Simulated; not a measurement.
# Ta3Cu (P1): convergence with wavefunction cutoff

Aim: find how far wavefunction cutoff must go before the results for Ta3Cu settle, at LDA. This setting moves, with any that are tied to it; all else stays.

Everything below comes from runs of the program. Logs are shortened: lines on timing, memory, paths and dates and some standing lists are left out, and cuts for length are marked.

## Step 1: The cell of the first run

The typed cell holds 4 atoms: a = 5.076 Å, b = 5.076 Å, c = 5.076 Å, α = 133.43°, β = 133.43°, γ = 67.98°.

The cell comes from a database or a generator and needn't be the stable form of this composition.

The cell isn't the ideal one: atoms moved at random, drawn with an rms of 0.05 Å.

## Step 2: With wavefunction cutoff 200 eV

Contents of input.yaml:

```yaml
crystal:
  lattice:
    - [-2.006507, 2.006507, 4.20817]
    - [2.006507, -2.006507, 4.20817]
    - [2.006507, 2.006507, -4.20817]
  atoms:
    - { symbol: Ta, position: [0.501849, 0.49359, -0.008205] }
    - { symbol: Ta, position: [0.253965, 0.749791, 0.498054] }
    - { symbol: Ta, position: [0.740121, 0.248215, 0.49693] }
    - { symbol: Cu, position: [-0.000563, -0.001324, -0.006298] }
hamiltonian:
  xc: lda
  pseudopotentials: { kind: paw }
kpoints:
  mp_grid: { grid: [5, 5, 7] }
scf:
  occupations: { method: fermi_dirac, width: 0.1 }
output:
  forces: true
  stress: true
  eigenvalues: true
basis:
  ecutwfc: "200 eV"
```

Potentials or basis: built-in PAW.

Command:

```
$ dft run input.yaml --threads 2 --pin off --max-ram 5632MiB --backend cpu --events-out ev --progress --plain --runs-dir out
```

Log:

```text
Warning: basis.ecutwfc = 200 eV is below the records' recommended 420 eV, and the density's cutoff is lower with it unless basis.ecutrho_ratio is high enough to keep the records' density cutoff: compare with a run at a higher cutoff
Warning: RAYON_NUM_THREADS=2 ignored (pool sized by the plan → 2); use --threads N
Engine: dft, aarch64-unknown-linux-gnu
Pseudopotentials: kind: paw
Pseudopotential: Ta, paw, valence charge 13, recommended cutoff 420 eV (normal), Ta.paw
Pseudopotential: Cu, paw, valence charge 19, recommended cutoff 420 eV (normal), Cu.paw
Functional definition: SPW92
  exchange = slater_x
  correlation = pw_c
Crystal: 4 atoms, lattice volume = 67.770 Å³
Basis set: ecut = 200 eV, 437 PW (Γ)
Bands: 35, of which v1, the nominal top of the filled ones, is band 29 counted from 1 (28 counted from 0)
Symmetry: 1 space group operations
Space group: P1 (ITA 1), of the structure as read, at distance tolerance 4.1e-5 Å
k-points: 88 of 175 (time reversal used)
Non-local potential: Ta, projectors of the file, l = 0: 3, l = 1: 2, l = 2: 2, l = 3: 1
Non-local potential: Cu, projectors of the file, l = 0: 3, l = 1: 2, l = 2: 3, l = 3: 1
PAW form: soft (Blöchl's): semilocal exchange-correlation on the pseudo side does not see the compensation charge
PAW frozen core: Ta, regenerated for the run's functional, and the local potential with it (the file was generated under x = pbe(κ = 0.804, μ = 0.2195149727645171), c = pbe(β = 0.06672455060314922))
PAW frozen core: Cu, regenerated for the run's functional, and the local potential with it (the file was generated under x = pbe(κ = 0.804, μ = 0.2195149727645171), c = pbe(β = 0.06672455060314922))
PAW one-centre angular grid: Ta, 590 points (default); XC on 64 Gauss nodes
PAW one-centre angular grid: Cu, 590 points (default); XC on 64 Gauss nodes
Initial density: superposition of atomic densities (neutral atoms: chi_scale 0, normalization atom), corrected by the library's trained network
Initial wavefunctions: pseudopotential atomic-orbital guess
Functional: x = slater, c = lda
SCF iter   1: F=—  HF=-35586.564900 eV  |F-HF|=—  |Δ(HF+E_count)|=         —  Δρ=1.23e-1  dr2=4.78e0  ethr=1.77e-3  ⟨swp⟩=3.2  Hψ=9259  notcnv=0
preconditioner: auto → Kerker (q_TF=auto, 2.658 Å⁻¹)  [metal: Δε(μ)=0.032 eV  Ē_g=4.544 eV  σ=0.100 eV  W_gap=0.08  n_scr=14 (ndim 8)  ℏωp=23.0 eV  f_vac=0.000  D(μ)=3.34/eV (n_scr^D=30)]
SCF iter   2: F=—  HF=-35583.935219 eV  |F-HF|=—  |Δ(HF+E_count)|=    2.63e0  Δρ=2.66e-2  dr2=1.38e-1  ethr=1.77e-3  ⟨swp⟩=2.0  Hψ=6864  notcnv=0
SCF iter   3: F=—  HF=-35583.425680 eV  |F-HF|=—  |Δ(HF+E_count)|=   5.10e-1  Δρ=1.11e-2  dr2=3.25e-2  ethr=2.38e-4  ⟨swp⟩=2.0  Hψ=6687  notcnv=0
SCF iter   4: F=—  HF=-35583.403086 eV  |F-HF|=—  |Δ(HF+E_count)|=   2.26e-2  Δρ=5.06e-3  dr2=1.23e-2  ethr=5.60e-5  ⟨swp⟩=2.0  Hψ=5201  notcnv=0
SCF iter   5: F=—  HF=-35583.403201 eV  |F-HF|=—  |Δ(HF+E_count)|=   1.15e-4  Δρ=8.40e-4  dr2=9.49e-4  ethr=2.12e-5  ⟨swp⟩=2.0  Hψ=4061  notcnv=0
SCF iter   6: F=—  HF=-35583.402982 eV  |F-HF|=—  |Δ(HF+E_count)|=   2.19e-4  Δρ=1.39e-4  dr2=5.11e-6  ethr=1.64e-6  ⟨swp⟩=2.0  Hψ=4209  notcnv=0
SCF iter   7: F=—  HF=-35583.402980 eV  |F-HF|=—  |Δ(HF+E_count)|=   1.54e-6  Δρ=2.51e-5  dr2=5.31e-7  ethr=8.82e-9  ⟨swp⟩=2.0  Hψ=3943  notcnv=0
SCF iter   8: F=-35583.402980 eV  HF=-35583.402980 eV  |F-HF|=6.63e-8  |Δ(HF+E_count)|=   1.06e-7  Δρ=1.04e-5  dr2=7.68e-8  ethr=1.72e-10  ⟨swp⟩=4.2  Hψ=8631  notcnv=0
SCF 1 converged in 8 iterations: F = -35583.402980 eV  dr2 = 7.68e-8
SCF converged after 8 iterations
Free energy (F): -35583.402980 eV
Harris-Foulkes:  -35583.402980 eV  (|F-HF|=6.63e-8)
Internal energy: -35583.279291 eV  (E = F + TS)
E sigma→0 (E₀):  -35583.341135 eV
Entropy (-TS):   -0.123689 eV (-30.922 meV/atom)
Fermi energy:    17.616742 eV
--- Per-component energies (eV) ---
  E_band       = -749.246652
  E_kinetic    = 1408.905420
  E_local      = -6529.647780  (includes V_loc(G=0)·N_el)
  E_nonlocal   = 543.168105
  E_hartree    = 2769.380652
  E_xc         = -734.419457
  E_vxc        = -721.960589  (∫ρ·V_xc dr)
  E_paw        = -26125.475944  (= ΣΔE_a)
  E_vpaw       = -988.503060  (= ΣTr[D̂ρ^β])
  E_aug_tail   = 0.004347  (compensation charges beyond the density's cutoff)
  E_ewald      = -6916.421002
  E_core_change = 1.226368  (= ΣΔE_core)
  E_smearing   = -0.123689  (= −TS)
  E_closure    = 0.000000  (closes the sum)
  Σ components = -35583.402980   (vs F -35583.402980, Δ=0.00e0)
--- Forces (eV/Å), atoms counted from 1 ---
  atom   1  Ta     0.22863292    -0.05539604    -0.21362910
  atom   2  Ta     0.04087761    -0.15264107     0.01746137
  atom   3  Ta    -0.27103466     0.19584557     0.26476441
  atom   4  Cu     0.00152684     0.01218953    -0.06859499
  max |Σ_I F_I| component: 2.71e-6 eV/Å
--- Stress (GPa, compression-positive) ---
       -5.690504       0.521762      -0.190045
        0.521762      -6.287512      -0.288956
       -0.190045      -0.288956      -7.348358
  P = ⅓ Tr σ = -6.4421 GPa (-64.421 kbar)
--- Band table (eV; the first three rows and the last of 88) ---
  k-point 0: bands = ["-96.8788", "-54.6869", "-54.6765", "-54.5175", "-50.6160", "-50.4925", "-50.4701", "-17.1888", "-17.0836", "-17.0819", "-16.8327", "-16.8157", "-16.6765", "-16.2950", "-16.2653", "-16.2387", "9.3325", "12.5011", "12.9094", "12.9951", "13.4877", "13.5102", "14.1788", "14.7080", "15.3840", "16.0608", "16.0913", "17.3646", "17.3800", "17.4532", "19.6711", "19.9961", "20.1745", "20.2574", "21.9135"]
  k-point 1: bands = ["-96.8158", "-54.6279", "-54.5939", "-54.5240", "-50.6036", "-50.4943", "-50.4802", "-17.2306", "-17.0299", "-16.9462", "-16.9147", "-16.8200", "-16.5687", "-16.4015", "-16.2509", "-16.2272", "9.8863", "12.8395", "13.1308", "13.1919", "13.3979", "13.4390", "14.6271", "14.6951", "15.2809", "15.8657", "16.4116", "16.9075", "17.3024", "17.4814", "18.5878", "20.0179", "20.1151", "20.5047", "21.2201"]
  k-point 2: bands = ["-96.7349", "-54.5674", "-54.5170", "-54.4793", "-50.5738", "-50.5031", "-50.5002", "-17.2986", "-17.0375", "-16.9019", "-16.8833", "-16.6937", "-16.5321", "-16.4376", "-16.3118", "-16.1922", "11.3427", "13.0883", "13.0969", "13.4476", "13.4865", "13.5356", "13.7728", "15.5294", "15.8533", "15.9454", "16.2541", "16.9634", "17.1570", "17.4332", "17.9536", "18.7794", "20.2468", "20.6036", "20.9032"]
  k-point 87: bands = ["-96.7722", "-54.5909", "-54.5598", "-54.5153", "-50.5674", "-50.5071", "-50.5028", "-17.2861", "-17.0503", "-16.9865", "-16.8380", "-16.6982", "-16.5163", "-16.4451", "-16.3227", "-16.2108", "11.6181", "13.0191", "13.0623", "13.3644", "13.4234", "13.5700", "13.8400", "15.4681", "15.6347", "15.9594", "16.3412", "16.8343", "17.1440", "17.4815", "17.8922", "18.8002", "20.1733", "20.5496", "20.8555"]
```

Wall time 3.8 s (2 threads of Arm Neoverse V2, shared host); peak memory 0.36 GiB.

Results:

| Item | Value |
| --- | --- |
| Free energy | -35583.4030 eV |
| Pressure | -6.4 GPa |
| Largest force | 0.427 eV/Å |
| Band gap on the k mesh | none (metal or under the smearing width) |

## Step 3: With wavefunction cutoff 250 eV

input.yaml: that of step 2 with these lines changed.

```diff
@@ -22,2 +22,2 @@
 basis:
-  ecutwfc: "200 eV"
+  ecutwfc: "250 eV"
```

Potentials or basis: built-in PAW.

Command:

```
$ dft run input.yaml --threads 2 --pin off --max-ram 5632MiB --backend cpu --events-out ev --progress --plain --runs-dir out
```

Run time: 4.5 s. Hardware: 2 threads of Arm Neoverse V2, shared host; peak memory 0.38 GiB.

Results:

- Free energy: -35599.9254 eV
- Pressure: -10.6 GPa
- Largest force: 0.592 eV/Å
- Band gap on the k mesh: none (metal or under the smearing width)

## Step 4: With wavefunction cutoff 300 eV

input.yaml: that of step 3 with these lines changed.

```diff
@@ -22,2 +22,2 @@
 basis:
-  ecutwfc: "250 eV"
+  ecutwfc: "300 eV"
```

Command:

```
$ dft run input.yaml --threads 2 --pin off --max-ram 5632MiB --backend cpu --events-out ev --progress --plain --runs-dir out
```

Wall time 5.4 s (2 threads of Arm Neoverse V2, shared host); peak memory 0.4 GiB.

Results:

* Free energy: -35602.4277 eV
* Pressure: -11.1 GPa
* Largest force: 0.570 eV/Å
* Band gap on the k mesh: none (metal or under the smearing width)

## Step 5: With wavefunction cutoff 350 eV

input.yaml: that of step 4 with these lines changed.

```diff
@@ -22,2 +22,2 @@
 basis:
-  ecutwfc: "300 eV"
+  ecutwfc: "350 eV"
```

Command:

```
$ dft run input.yaml --threads 2 --pin off --max-ram 5632MiB --backend cpu --events-out ev --progress --plain --runs-dir out
```

It took 8 s on 2 threads of Arm Neoverse V2, shared host; peak memory 0.43 GiB.

Results:

```yaml
Free_energy: -35602.7360 eV
Pressure: -11.1 GPa
Largest_force: 0.569 eV/Å
Band_gap_on_the_k_mesh: none (metal or under the smearing width)
```

## Step 6: With wavefunction cutoff 400 eV

input.yaml: that of step 5 with these lines changed.

```diff
@@ -22,2 +22,2 @@
 basis:
-  ecutwfc: "350 eV"
+  ecutwfc: "400 eV"
```

Potentials or basis: built-in PAW.

Command:

```
$ dft run input.yaml --threads 2 --pin off --max-ram 5632MiB --backend cpu --events-out ev --progress --plain --runs-dir out
```

Run time: 7 s. Hardware: 2 threads of Arm Neoverse V2, shared host; peak memory 0.4 GiB.

Results (log left out):

```
Free energy            : -35602.7642 eV
Pressure               : -11.1 GPa
Largest force          : 0.570 eV/Å
Band gap on the k mesh : none (metal or under the smearing width)
```

## Step 7: With wavefunction cutoff 450 eV

input.yaml: that of step 6 with these lines changed.

```diff
@@ -22,2 +22,2 @@
 basis:
-  ecutwfc: "400 eV"
+  ecutwfc: "450 eV"
```

Command:

```
$ dft run input.yaml --threads 2 --pin off --max-ram 5632MiB --backend cpu --events-out ev --progress --plain --runs-dir out
```

It took 9.4 s on 2 threads of Arm Neoverse V2, shared host; peak memory 0.43 GiB.

Results (log left out):

```
Free energy            : -35602.7679 eV
Pressure               : -11.1 GPa
Largest force          : 0.570 eV/Å
Band gap on the k mesh : none (metal or under the smearing width)
```

## Step 8: With wavefunction cutoff 500 eV

input.yaml: that of step 7 with these lines changed.

```diff
@@ -22,2 +22,2 @@
 basis:
-  ecutwfc: "450 eV"
+  ecutwfc: "500 eV"
```

Command:

```
$ dft run input.yaml --threads 2 --pin off --max-ram 5632MiB --backend cpu --events-out ev --progress --plain --runs-dir out
```

Wall time 9.3 s (2 threads of Arm Neoverse V2, shared host); peak memory 0.45 GiB.

It converged, with:

- Free energy: -35602.7689 eV
- Pressure: -11.1 GPa
- Largest force: 0.570 eV/Å
- Band gap on the k mesh: none (metal or under the smearing width)

## Step 9: With wavefunction cutoff 600 eV

input.yaml: that of step 8 with these lines changed.

```diff
@@ -22,2 +22,2 @@
 basis:
-  ecutwfc: "500 eV"
+  ecutwfc: "600 eV"
```

Potentials or basis: built-in PAW.

Command:

```
$ dft run input.yaml --threads 2 --pin off --max-ram 5632MiB --backend cpu --events-out ev --progress --plain --runs-dir out
```

Run time: 11 s. Hardware: 2 threads of Arm Neoverse V2, shared host; peak memory 0.52 GiB.

Results (log left out):

```
Free energy            : -35602.7700 eV
Pressure               : -11.1 GPa
Largest force          : 0.570 eV/Å
Band gap on the k mesh : none (metal or under the smearing width)
```

## Step 10: With wavefunction cutoff 800 eV

input.yaml: that of step 9 with these lines changed.

```diff
@@ -22,2 +22,2 @@
 basis:
-  ecutwfc: "600 eV"
+  ecutwfc: "800 eV"
```

Command:

```
$ dft run input.yaml --threads 2 --pin off --max-ram 5632MiB --backend cpu --events-out ev --progress --plain --runs-dir out
```

Wall time 15 s (2 threads of Arm Neoverse V2, shared host); peak memory 0.64 GiB.

Results (log left out):

```yaml
Free_energy: -35602.7708 eV
Pressure: -11.1 GPa
Largest_force: 0.570 eV/Å
Band_gap_on_the_k_mesh: none (metal or under the smearing width)
```

## Step 11: Result

```csv
wavefunction cutoff,"energy less the tightest run, at zero smearing (meV/atom)",pressure (GPa),largest force (eV/Å),SCF cycles,CPU time (s),peak memory (GiB)
200 eV,4842.10,-6.44,0.427,8,7.3,0.36
250 eV,711.47,-10.57,0.592,7,8.8,0.38
300 eV,85.83,-11.05,0.570,7,11,0.4
350 eV,8.70,-11.10,0.569,7,16,0.43
400 eV,1.66,-11.12,0.570,6,14,0.4
450 eV,0.74,-11.12,0.570,6,19,0.43
500 eV,0.48,-11.12,0.570,6,18,0.45
600 eV,0.20,-11.13,0.570,6,22,0.52
800 eV,0.00,-11.13,0.570,6,30,0.64
```

Against the tightest run, the energy stays within 1 meV/atom from 450 eV on; the pressure stays within 0.1 GPa from 300 eV on; the largest force stays within 0.005 eV/Å from 300 eV on. The tightest run that finished is the yardstick and may itself not be fully converged.

Caveats: the PAW data sets come from PBE, with cores solved anew for the run's functional, which leaves a small shift of forces and pressure.
